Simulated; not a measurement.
## Response of TiPd to small distortions

```yaml
crystal:
  lattice:
    - [3.18000, 0.00000, 0.00000]
    - [0.00000, 3.18000, 0.00000]
    - [0.00000, 0.00000, 3.18000]
  atoms:
    - { symbol: Ti, position: [0.50000, 0.50000, 0.50000] }
    - { symbol: Pd, position: [0.00000, 0.00000, 0.00000] }
```

Atom numbers follow the list: Ti1, Pd2.

The cell is COD entry 1523469, as deposited and not checked against the literature; nothing was relaxed.

Spin polarisation is left out, and whether a magnetic state lies lower isn't shown here.

Theory: DFT, PBE, all-electron LAPW, scalar-relativistic.

Numerical set-up: a Γ-centred 13×13×13 k mesh, Fermi–Dirac smearing of 0.08 eV, basis error target 0.5 meV/atom, no spin polarisation.

The unchanged cell is at -0.47 GPa.

In a metal, stresses and small energies carry noise from the k mesh.

x, y and z are the Cartesian axes of the cell as listed; fractional coordinates follow a strain, and an engineering shear is twice the off-diagonal strain component.

With xy engineering shear strain of +4 %: energy change +4 meV/atom; stress change (xx, yy, zz, yz, xz, xy) 0.21, 0.21, 0.11, 0.00, 0.00, -1.84 GPa, compression positive.

Task: With this change (equal xy, yz and zx engineering shear strains of -3 %), what becomes of the energy and stress?

Result: Energy change +7 meV/atom; stress change (xx, yy, zz, yz, xz, xy) 0.31, 0.31, 0.31, 1.55, 1.55, 1.55 GPa, compression positive.

Task: With this change (atom 2 (Pd) moved by (0.0500, 0.0000, 0.0000) Å), what becomes of the energy and stress and forces?

Result: Energy change +2 meV/atom; stress change (xx, yy, zz, yz, xz, xy) 0.07, 0.13, 0.13, 0.00, 0.00, 0.00 GPa, compression positive; change of the force on Pd2 (-0.154, 0.000, 0.000) eV/Å.

Task: What force constant does this one finite step give for Pd2 along its displacement (all its periodic images move with it)?

Result: k = −ΔF·u/|u|² = 3.08 eV/Å², so the force pulls the atom back.

Time and hardware: 4 timed runs behind this (inputs of 2 atoms) needed 35 s to 1.7 min of wall time each, on one thread of Arm Neoverse V2. Launch command: `dft run input.yaml --threads 1 --pin off --max-ram 2048MiB --backend cpu --events-out ev --progress --plain --runs-dir out`. The hosts were shared, so the times are rough. The program was a development build.
